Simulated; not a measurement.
Computed with an electronic-structure code, not measured. Plane-wave DFT: an element X is put into a periodic supercell of the crystal below and the atoms relax. X is one of the candidates, and is told by the neutral defect's formation energy over the elements (uncorrected), its moments where the run had spin, and its relaxed neighbours, eight at most.

```
cell
1.0
     0.0000    2.7192    2.7192
     2.7192    0.0000    2.7192
     2.7192    2.7192    0.0000
Ga P
1 1
Direct
  0.0000 0.0000 0.0000
  0.2500 0.2500 0.2500
```

host atoms in supercell: 32
functional: PBEsol
wave cutoff: 420 eV
k mesh: 2, 2, 2
k shift: 0.5, 0.5, 0.5 mesh steps
gaussian smearing: 0.02 eV
start displacement: 0 angstrom
electrons started on: no chosen atoms
candidate elements: S, Ca, Sc, Br, In, Bi
found formation energy: -0.352 eV
found largest move from host sites: 0.142 angstrom

| supercell vector | supercell times a (host cell vectors) | supercell times b (host cell vectors) | supercell times c (host cell vectors) |
| --- | --- | --- | --- |
| A | -1 | 3 | -1 |
| B | 3 | -1 | -1 |
| C | -1 | -1 | -1 |

```csv
change element,change kind,change place a (host cell vectors),change place b (host cell vectors),change place c (host cell vectors)
X,on Ga,0,0,-1
```

```tsv
found neighbour element	found neighbour distance (angstrom)
P	2.497
P	2.497
P	2.497
P	2.497
```

Which element is X?

Sc.

Caveats: the atoms kept the symmetry of the start, so a distorted state could lie lower; the supercell is small.

Time and hardware: 4 timed runs behind this (inputs of 2 to 32 atoms) took 1.5 to 23 s of wall time each, on 8 threads of Arm Neoverse V1. For example: PBEsol cell relaxation (2 atoms), 1.8 s; PBEsol single point (32 atoms), 5.2 s; PBEsol relaxation (32 atoms), 23 s. This isn't a like-for-like benchmark. The machines were shared, so the times are rough. The program was a development build.
